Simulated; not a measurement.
Runs of the program on CaO. Symmetry: Fm-3m, No. 225, cubic system. The conventional cell has a = 4.807 Å, b = 4.807 Å, c = 4.807 Å, α = 90.00°, β = 90.00°, γ = 90.00°. Ca (site symmetry m-3m) is surrounded by 6 O at 2.40 Å. Around O (site symmetry m-3m) lie 6 Ca at 2.40 Å. The cell is a database's computed one.

```csv
task,level,cell,k mesh,cutoff (eV),gap on the mesh (eV),pressure (GPa),relaxed volume (Å³/atom)
elastic constants,LDA,as given,7 × 7 × 7,261,3.58,-7.0,-
relaxation of cell and atoms,PBEsol+D4,relaxed,10 × 10 × 10,-,(b),0.0,13.40
relaxation of cell and atoms,BLYP+D4,relaxed,10 × 10 × 10,-,3.75,0.0,(a)
band structure,r2SCAN,as given,10 × 10 × 10,246,4.20,-0.9,-
phonons,LDA,as given,7 × 7 × 7,261,3.58,-,-
```

Alike in all rows: potentials or basis all-electron LAPW, scalar-relativistic; no spin polarisation; smearing fermi-dirac 0.05 eV; basis error allowed 0.001 eV/atom.

Question: Fill in the values left out.

Answer: (a) 13.93; (b) 3.53.

Caveats: an odd mesh through Γ misses points on the zone boundary, where band edges often lie (some runs); the cell is more than 3 GPa from zero pressure, which shifts response properties (some runs).

Runs at the PBE level aren't shown here.

Time and hardware: 5 timed runs behind this took 10 to 19 s of wall time each (median 14 s), on one thread of Arm Neoverse V1 or Arm Neoverse V2. Of these: r2SCAN band structure, 10 s; LDA elastic-constant run, 19 s. The times give a sense of scale, and aren't a controlled comparison. The hosts were shared, so the times are rough. The program was a development build.
